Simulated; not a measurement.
**Point defect: F interstitial in Si**

Method: DFT PBE, scalar-relativistic, plane waves, PAW. Settings: 420 eV cutoff, 3×3×3 k-mesh, Gaussian smearing of 0.02 eV, collinear spin in charge 0 alone.

Host crystal, relaxed:

```yaml
crystal:
  lattice:
    - [3.85128, 0.00000, 0.00000]
    - [-1.92564, 3.33531, 0.00000]
    - [0.00000, 0.00000, 6.36502]
  atoms:
    - { symbol: Si, position: [0.33333, 0.66667, 0.06293] }
    - { symbol: Si, position: [0.66667, 0.33333, 0.56293] }
    - { symbol: Si, position: [0.33333, 0.66667, 0.43707] }
    - { symbol: Si, position: [0.66667, 0.33333, 0.93707] }
```

Supercell of 48 atoms, rows in host cell vectors: 2 0 -1; -2 -2 -1; 0 2 -1. Atoms relax at the host's cell, keeping the symmetry that the supercell leaves at the site. The cell is small, so energies carry finite-size errors of tenths of an eV. The host's Kohn–Sham gap is 0.45 eV.

Starting moments were lost in some runs.

Defect: F interstitial at (0.000, 0.000, 0.250) of the host cell, charge +1.

(1) Give the relaxed supercell.

Results:

(1)
```xyz
49
Lattice="7.7026 0.0000 -6.3650 -3.8513 -6.6706 -6.3650 -3.8513 6.6706 -6.3650" Properties=species:S:1:pos:R:3 pbc="T T T"
Si   -1.9304   -1.1139   -5.9579
Si   -3.8513    2.2245  -12.3243
Si    3.8521    2.2231  -12.3243
Si    1.9331   -1.1141  -12.3267
Si    1.9298   -1.1148   -5.9579
Si   -0.0017    2.2312  -12.3267
Si    0.0005    2.2287   -5.9579
Si    3.8523   -4.4595  -12.3161
Si   -5.7881   -1.1064  -12.3161
Si   -0.0008   -4.4476  -12.3243
Si    1.9359    5.5659  -12.3161
Si   -1.9314   -1.1170  -12.3267
Si   -3.8520    4.4438   -9.1489
Si   -1.9228    1.1103   -9.1436
Si    5.7744    1.1140   -9.1489
Si    3.8460   -2.2361   -9.1373
Si    0.0135    4.4488   -9.1373
Si    1.9229    1.1100   -9.1436
Si   -1.9224   -5.5578   -9.1489
Si    1.9315    1.1159  -15.4942
Si   -3.8595   -2.2127   -9.1373
Si   -1.9321    1.1148  -15.4942
Si    0.0006   -2.2307  -15.4942
Si   -0.0001   -2.2203   -9.1436
Si   -1.9331   -1.1141   -3.5859
Si   -3.8505    2.2230   -9.9533
Si    3.8505    2.2231   -9.9533
Si    1.9304   -1.1139   -9.9547
Si    1.9314   -1.1170   -3.5859
Si   -0.0005    2.2287   -9.9547
Si    0.0017    2.2312   -3.5859
Si    3.8503   -4.4595   -9.9615
Si   -5.7872   -1.1047   -9.9615
Si    0.0000   -4.4461   -9.9533
Si    1.9369    5.5642   -9.9615
Si   -1.9298   -1.1148   -9.9547
Si   -3.8519    4.4399   -6.7834
Si   -1.9229    1.1100   -6.7689
Si    5.7711    1.1159   -6.7834
Si    3.8595   -2.2127   -6.7752
Si   -0.0135    4.4488   -6.7752
Si    1.9228    1.1103   -6.7689
Si   -1.9191   -5.5558   -6.7834
Si    1.9282    1.1140  -13.1286
Si   -3.8460   -2.2361   -6.7752
Si   -1.9289    1.1128  -13.1286
Si    0.0007   -2.2269  -13.1286
Si    0.0001   -2.2203   -6.7689
F     0.0000    0.0000  -17.5038
```
Around the defect: 6 Si at 2.50 Å. The run ended with a moment of 0.00 μB (no spin polarisation).

Wall times, where recorded: PBE single point (48 atoms), 6.1 s on 4 threads of Intel Xeon 6975P-C (Granite Rapids); PBE relaxation (3 runs, 49 atoms), 2.5 to 8.8 min each on 4 threads of Arm Neoverse N1. Launch command of the longest: `dft run input.yaml --threads 4 --pin off --max-ram 10240MiB --backend cpu --events-out ev --progress --plain --runs-dir out`. This isn't a like-for-like benchmark. The machines were shared, and the program was a development build.
